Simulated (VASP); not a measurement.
# SnS2 (P6_3mc) in VASP: G0W0 quasiparticle levels with LDA

Aim: the G0W0 quasiparticle levels of SnS2 with LDA.

Everything below comes from runs of VASP 6.6.1. Logs are shortened: lines on timing, memory, paths and dates and some standing lists are left out, and cuts for length are marked.

### 1 The crystal as given

It takes space group P6_3mc (No. 186, hexagonal). The conventional cell has a = 3.676 Å, b = 3.676 Å, c = 12.339 Å, α = 90.00°, β = 90.00°, γ = 120.00°. Sn (site symmetry 3m) is surrounded by 6 S at 2.58 Å. S (site symmetry 3m) has 3 Sn at 2.58 Å as nearest neighbours. S (site symmetry 3m) is surrounded by 3 Sn at 2.58 Å.

Measurements of this composition are mostly on another form, of space group No. 164.

### 2 G0W0 quasiparticle levels, LDA

File POSCAR:

```
SnS2
1.0
    3.6758468805      0.0000000000      0.0000000000
   -1.8379234402      3.1833767789      0.0000000000
    0.0000000000      0.0000000000     12.3389486200
Sn S
2 4
Direct
    0.6666666667      0.3333333333      0.1250100700
    0.3333333333      0.6666666667      0.6250100700
    0.0000000000      0.0000000000      0.5065878100
    0.0000000000      0.0000000000      0.0065878100
    0.3333333333      0.6666666667      0.2434041200
    0.6666666667      0.3333333333      0.7434041200
```

File INCAR.step1:

```
PREC     = Accurate       # precision mode
ENCUT    = 500            # plane-wave cutoff, eV
EDIFF    = 1E-8           # SCF threshold, eV
ISMEAR   = 0              # smearing method
SIGMA    = 0.01           # smearing width, eV
LREAL    = False          # projectors in reciprocal space
LASPH    = True           # aspherical terms in the spheres
NELM     = 60             # most SCF steps
ALGO     = Normal         # electronic algorithm
LWAVE    = True           # write WAVECAR
LCHARG   = False          # write CHGCAR
GGA      = CA             # functional
KPAR     = 4
```

File INCAR.step2:

```
PREC     = Accurate       # precision mode
ENCUT    = 500            # plane-wave cutoff, eV
EDIFF    = 1E-8           # SCF threshold, eV
ISMEAR   = 0              # smearing method
SIGMA    = 0.01           # smearing width, eV
LREAL    = False          # projectors in reciprocal space
LASPH    = True           # aspherical terms in the spheres
NELM     = 1              # most SCF steps
ALGO     = Exact          # electronic algorithm
LWAVE    = True           # write WAVECAR
LCHARG   = False          # write CHGCAR
GGA      = CA             # functional
NBANDS   = 446            # bands
LOPTICS  = True           # frequency-dependent dielectric function
ISTART   = 1            
KPAR     = 4
```

File INCAR.step3:

```
PREC     = Accurate       # precision mode
ENCUT    = 500            # plane-wave cutoff, eV
EDIFF    = 1E-8           # SCF threshold, eV
ISMEAR   = 0              # smearing method
SIGMA    = 0.01           # smearing width, eV
LREAL    = False          # projectors in reciprocal space
LASPH    = True           # aspherical terms in the spheres
ALGO     = EVGW0          # electronic algorithm
LWAVE    = False          # write WAVECAR
LCHARG   = False          # write CHGCAR
GGA      = CA             # functional
NELMGW   = 1            
NBANDS   = 446            # bands
ENCUTGW  = 120            # cutoff of the response function
NOMEGA   = 50             # frequency points
PRECFOCK = Fast         
ISTART   = 1            
NBANDSGW = 34           
KPAR     = 4
```

File KPOINTS:

```
Automatic mesh
0
Gamma
  4 4 1
```

Potentials or basis: VASP PAW LDA potentials, release 64 (Sn_d_GW, S_GW).

Launch:

```sh
> cat potpaw_LDA.64/Sn_d_GW/POTCAR potpaw_LDA.64/S_GW/POTCAR > POTCAR
> cp INCAR.step1 INCAR
> mpirun -np 4 vasp_std > vasp.out
> cp INCAR.step2 INCAR
> mpirun -np 4 vasp_std > vasp.out
> cp INCAR.step3 INCAR
> mpirun -np 4 vasp_std > vasp.out
```

OUTCAR:

```text
PREC = Accurate
   ENCUT = 500
   EDIFF = 1E-8
   ISMEAR = 0
   LREAL = False
   LASPH = True
   GGA = CA
   NELMGW = 1
   ENCUTGW = 120
   PRECFOCK = Fast
   ISTART = 1

 ion  position               nearest neighbor table
   1  0.667  0.333  0.125-   5 2.58   5 2.58   5 2.58   4 2.58   4 2.58   4 2.58
   2  0.333  0.667  0.625-   6 2.58   6 2.58   6 2.58   3 2.58   3 2.58   3 2.58
   3  0.000  0.000  0.507-   2 2.58   2 2.58   2 2.58
   4  0.000  0.000  0.007-   1 2.58   1 2.58   1 2.58
   5  0.333  0.667  0.243-   1 2.58   1 2.58   1 2.58
   6  0.667  0.333  0.743-   2 2.58   2 2.58   2 2.58

  LATTYP: Found a hexagonal cell.
 ALAT       =     3.6758468805
 C/A-ratio  =     3.3567634945

  Lattice vectors:

 A1 = (   3.6758468805,   0.0000000000,   0.0000000000)
 A2 = (  -1.8379234402,   3.1833767789,   0.0000000000)
 A3 = (   0.0000000000,   0.0000000000,  12.3389486200)

Analysis of symmetry for initial positions (statically):
=====================================================================
 Subroutine PRICEL returns:
 Original cell was already a primitive cell.

 Routine SETGRP: Setting up the symmetry group for a
 hexagonal supercell.

 Subroutine GETGRP returns: Found 12 space group operations
 (whereof  6 operations were pure point group operations)
 out of a pool of 24 trial point group operations.

The static configuration has the point symmetry C_3v.
 The point group associated with its full space group is C_6v.

Analysis of symmetry for dynamics (positions and initial velocities):
=====================================================================
 Subroutine PRICEL returns:
 Original cell was already a primitive cell.

 Routine SETGRP: Setting up the symmetry group for a
 hexagonal supercell.

 Subroutine GETGRP returns: Found 12 space group operations
 (whereof  6 operations were pure point group operations)
 out of a pool of 24 trial point group operations.

The dynamic configuration has the point symmetry C_3v.
 The point group associated with its full space group is C_6v.

 Subroutine INISYM returns: Found 12 space group operations
 (whereof  6 operations are pure point group operations),
 and found     1 'primitive' translations

----------------------------------------------------------------------------------------

                                     Primitive cell

  volume of cell :     144.3855

  direct lattice vectors                    reciprocal lattice vectors
     3.675846880  0.000000000  0.000000000     0.272046152  0.157065919  0.000000000
    -1.837923440  3.183376779  0.000000000     0.000000000  0.314131838  0.000000000
     0.000000000  0.000000000 12.338948620     0.000000000  0.000000000  0.081044182

  length of vectors
     3.675846880  3.675846880 12.338948620     0.314131838  0.314131838  0.081044182

  position of ions in fractional coordinates (direct lattice)
     0.666666667  0.333333333  0.125010070
     0.333333333  0.666666667  0.625010070
     0.000000000  0.000000000  0.506587810
     0.000000000  0.000000000  0.006587810
     0.333333333  0.666666667  0.243404120
     0.666666667  0.333333333  0.743404120

  ion indices of the primitive-cell ions
   primitive index   ion index
                 1           1
                 2           2
                 3           3
                 4           4
                 5           5
                 6           6

----------------------------------------------------------------------------------------

 KPOINTS: Automatic mesh

Automatic generation of k-mesh.
 Grid dimensions read from file:
 generate k-points for:    4    4    1

 Generating k-lattice:

  Cartesian coordinates                     Fractional coordinates (reciprocal lattice)
     0.068011538  0.039266480  0.000000000     0.250000000  0.000000000  0.000000000
     0.000000000  0.078532960  0.000000000     0.000000000  0.250000000  0.000000000
     0.000000000  0.000000000  0.081044182     0.000000000  0.000000000  1.000000000

  Length of vectors
     0.078532960  0.078532960  0.081044182

  Shift w.r.t. Gamma in fractional coordinates (k-lattice)
     0.000000000  0.000000000  0.000000000

 Subroutine IBZKPT returns following result:
 ===========================================

 Found      4 irreducible k-points:

 Following reciprocal coordinates:
            Coordinates               Weight
  0.000000  0.000000  0.000000      1.000000
  0.250000  0.000000  0.000000      6.000000
  0.500000  0.000000  0.000000      3.000000
  0.250000  0.250000  0.000000      6.000000
   k-points           NKPTS =      4   k-points in BZ     NKDIM =     16   number of bands    NBANDS=    446
   number of dos      NEDOS =    301   number of ions     NIONS =      6
   total plane-waves  NPLWV =  70560
   dimension x,y,z NGX =    28 NGY =   28 NGZ =   90
   dimension x,y,z NGXF=    56 NGYF=   56 NGZF=  180
   ions per type =               2   4
   NGX,Y,Z   is equivalent  to a cutoff of  12.66, 12.66, 12.13 a.u.
   NGXF,Y,Z  is equivalent  to a cutoff of  25.33, 25.33, 24.25 a.u.
 SYSTEM =  unknown system
   PREC   = accura    normal or accurate (medium, high low for compatibility)
   ISTART =      1    job   : 0-new  1-cont  2-samecut
   ICHARG =      0    charge: 1-file 2-atom 10-const
   ISPIN  =      1    spin polarized calculation?
   LNONCOLLINEAR =      F non collinear calculations
   LSORBIT =      F    spin-orbit coupling
   LASPH  =      T    aspherical Exc in radial PAW
   ENCUT  =  500.0 eV  36.75 Ry    6.06 a.u.   6.70  6.70 22.50*2*pi/ulx,y,z
   NELM   =     60;   NELMIN=  2; NELMDL=  0     # of ELM steps
   EDIFF  = 0.1E-07   stopping-criterion for ELM
   LREAL  =      F    real-space projection
   EDIFFG = 0.1E-06   stopping-criterion for IOM
   NSW    =      0    number of steps for IOM
   IBRION =     -1    ionic relax: 0-MD 1-quasi-New 2-CG
   NFREE  =      0    steps in history (QN), initial steepest desc. (CG)
   ISIF   =      0    stress and relaxation
   ISYM   =      3    0-nonsym 1-usesym 2-fastsym
   POTIM  = 0.5000    time-step for ionic-motion
   TEBEG  =    0.0;   TEEND  =   0.0 temperature during run
   PSTRESS=    0.0 pullay stress
   NELECT =      52.0000    total number of electrons
   NUPDOWN=      -1.0000    fix difference up-down
   EMIN   =  10.00;   EMAX   =-10.00  energy-range for DOS
   EFERMI =   0.00;   METHOD = LEGACY
   ISMEAR =     0;   SIGMA  =   0.01  broadening in eV -4-tet -1-fermi 0-gaus
   EFERMI_NEDOS =   21; number of points for ismear=-14 and -15
   IALGO  =     38    algorithm
   IMIX   =      4    mixing-type and parameters
     AMIX     =   0.40;   BMIX     =  1.00
     AMIX_MAG =   1.60;   BMIX_MAG =  1.00
  volume/ion in A,a.u.               =      24.06       162.39
  Fermi-wavevector in a.u.,A,eV,Ry     =   1.164755  2.201069 18.458415  1.356655
  Thomas-Fermi vector in A             =   2.301290
   LORBIT       =      0    0 simple, 1 ext, 2 COOP (PROOUT), +10 PAW based schemes
   GGA     = CA    functional components
   LHFCALC =     T    Hartree Fock is set to
   PRECFOCK=fast      Normal, Fast or Accurate (Low or Medium for compatibility)
   ENCUT4O =  -1.0   cutoff for four orbital integrals eV
   NKREDX  =     1    reduce k-point grid by
   NKREDY  =     1    reduce k-point grid by
   NKREDZ  =     1    reduce k-point grid by
   AEXX    =    1.0000 exact exchange contribution
   HFSCREEN=    0.0000 screening length (either q_TF or 0.3 A-1)
   HFSCREENC=   0.0000 screening length for correlation (either q_TF or 0.3 A-1)
   ENCUTFOCK=  -1.0 apply spherical cutoff to Coloumb kernel
   IVDW    =     0    specifies the selected vdW correction
   LEPSILON=     F    determine dielectric tensor
   LRPA    =     F    only Hartree local field effects (RPA)
   LRPAFORCE           =     F    calculate RPA forces
   ENCUTGW             = 120.0    cutoff for response function in eV
   ENCUTGWSOFT         =  96.0    soft cutoff for Coulomb kernel in GW response function in eV
   ENCUTLF             =  -1.0    cutoff for local field effects
   NELMGW              =     1    number of iterations in solving QP/BSE equation
   NELMHF              =     1    number of iterations in the inner HF iteration
   NKREDLFX            =     1    NKREDLFY  =   1   NKREDLFZ  =   1
 non-spin polarized calculation
 Gauss-broadening in eV      SIGMA  =   0.01
  energy-cutoff  :      500.00
  volume of cell :      144.39
 maximum number of plane-waves:      3717
 NGX is ok and might be reduce to    28
  NGX = 16; NGY = 16; NGZ = 54
   NGX = 13   NGY = 13   NGZ = 45
 maximum number of plane-waves:       449
 NGX is ok and might be reduce to    14

 QP shifts <psi_nk| G(iteration)W_0 |psi_nk>: iteration 1
 for sc-GW calculations column KS-energies equals QP-energies in previous step
 and V_xc(KS)=  KS-energies - (<T + V_ion + V_H > + <T+V_H+V_ion>^1  + <V_x>^1)

 k-point   1 :       0.0000    0.0000    0.0000
  band No.  KS-energies  QP-energies   sigma(KS)   V_xc(KS)     V^pw_x(r,r')   Z            occupation Imag(sigma)

      1     -17.9406     -20.4924     -20.9805     -17.4461     -27.1182       0.7220       2.0000       0.5128
      2     -17.9406     -20.4924     -20.9805     -17.4461     -27.1182       0.7220       2.0000       0.5128
      3     -17.9406     -20.4924     -20.9805     -17.4461     -27.1182       0.7220       2.0000       0.5128
      4     -17.9406     -20.4924     -20.9805     -17.4461     -27.1182       0.7220       2.0000       0.5128
      5     -17.8991     -20.4008     -20.9138     -17.4076     -26.9664       0.7135       2.0000       0.4413
      6     -17.8991     -20.4008     -20.9138     -17.4076     -26.9664       0.7135       2.0000       0.4413
[... 26 lines left out ...]
     33       8.0846       8.7533     -10.8738     -11.7488      -6.3004       0.7641       0.0000      -0.1222
     34       8.0846       8.7533     -10.8738     -11.7488      -6.3004       0.7641       0.0000      -0.1222

 k-point   2 :       0.2500    0.0000    0.0000
  band No.  KS-energies  QP-energies   sigma(KS)   V_xc(KS)     V^pw_x(r,r')   Z            occupation Imag(sigma)

      1     -17.9771     -20.5040     -20.9142     -17.4130     -27.1191       0.7217       2.0000       0.5494
      2     -17.9771     -20.5040     -20.9142     -17.4130     -27.1191       0.7217       2.0000       0.5494
      3     -17.9181     -20.4975     -21.0231     -17.4747     -27.1730       0.7269       2.0000       0.5250
      4     -17.9181     -20.4975     -21.0231     -17.4747     -27.1730       0.7269       2.0000       0.5250
      5     -17.8932     -20.4028     -20.9278     -17.4247     -26.9850       0.7164       2.0000       0.4468
      6     -17.8932     -20.4028     -20.9278     -17.4247     -26.9850       0.7164       2.0000       0.4468
[... 26 lines left out ...]
     33       9.1804       9.8930     -11.3932     -12.3451      -6.5282       0.7485       0.0000      -0.1704
     34       9.4380      10.0849     -11.1192     -11.9825      -6.3369       0.7493       0.0000      -0.1650

 k-point   3 :       0.5000    0.0000    0.0000
  band No.  KS-energies  QP-energies   sigma(KS)   V_xc(KS)     V^pw_x(r,r')   Z            occupation Imag(sigma)

      1     -18.0176     -20.5019     -20.8373     -17.3730     -27.1031       0.7171       2.0000       0.5810
      2     -18.0176     -20.5019     -20.8373     -17.3730     -27.1031       0.7171       2.0000       0.5810
      3     -17.9117     -20.4932     -21.0217     -17.4735     -27.1672       0.7275       2.0000       0.5234
      4     -17.9117     -20.4932     -21.0217     -17.4735     -27.1672       0.7275       2.0000       0.5234
      5     -17.9079     -20.4048     -20.9022     -17.4067     -26.9604       0.7143       2.0000       0.4472
      6     -17.9079     -20.4048     -20.9022     -17.4067     -26.9604       0.7143       2.0000       0.4472
[... 26 lines left out ...]
     33       9.0880       9.7563     -10.8639     -11.7489      -6.1765       0.7552       0.0000      -0.1646
     34       9.3148       9.8198      -9.8006     -10.4631      -5.3274       0.7622       0.0000      -0.1358

 k-point   4 :       0.2500    0.2500    0.0000
  band No.  KS-energies  QP-energies   sigma(KS)   V_xc(KS)     V^pw_x(r,r')   Z            occupation Imag(sigma)

      1     -17.9865     -20.4946     -20.8907     -17.4049     -27.1331       0.7195       2.0000       0.5696
      2     -17.9865     -20.4946     -20.8907     -17.4049     -27.1331       0.7195       2.0000       0.5696
      3     -17.9364     -20.4876     -20.9777     -17.4516     -27.1582       0.7235       2.0000       0.5387
      4     -17.9364     -20.4876     -20.9777     -17.4516     -27.1582       0.7235       2.0000       0.5387
      5     -17.8861     -20.3997     -20.9264     -17.4268     -26.9739       0.7183       2.0000       0.4436
      6     -17.8861     -20.3997     -20.9264     -17.4268     -26.9739       0.7183       2.0000       0.4436
[... 26 lines left out ...]
     33       9.6635      10.3040     -10.8837     -11.7397      -5.9970       0.7482       0.0000      -0.2009
     34       9.6787      10.3497     -11.1825     -12.0845      -6.2108       0.7439       0.0000      -0.2025
```

It took 4.4 min on 4 MPI ranks of Intel Xeon Platinum 8488C (Sapphire Rapids), shared host; peak memory 2 GiB.

What came out:

| Quantity | Value |
| --- | --- |
| Band gap on the k mesh, mean-field level | 1.28 eV, indirect (least direct gap 1.44 eV) |
| Quasiparticle gap | 2.15 eV |
| Least direct quasiparticle gap | 2.33 eV |

Caveat: the k mesh is coarse (spacing up to 0.51 Å⁻¹), so the values aren't converged; bands, screening cutoff and mesh are small and nothing is extrapolated, so the quasiparticle values aren't converged; spin-orbit coupling is left out, which moves the levels of the heavy elements; an odd mesh through Γ misses points on the zone boundary, where band edges often lie.
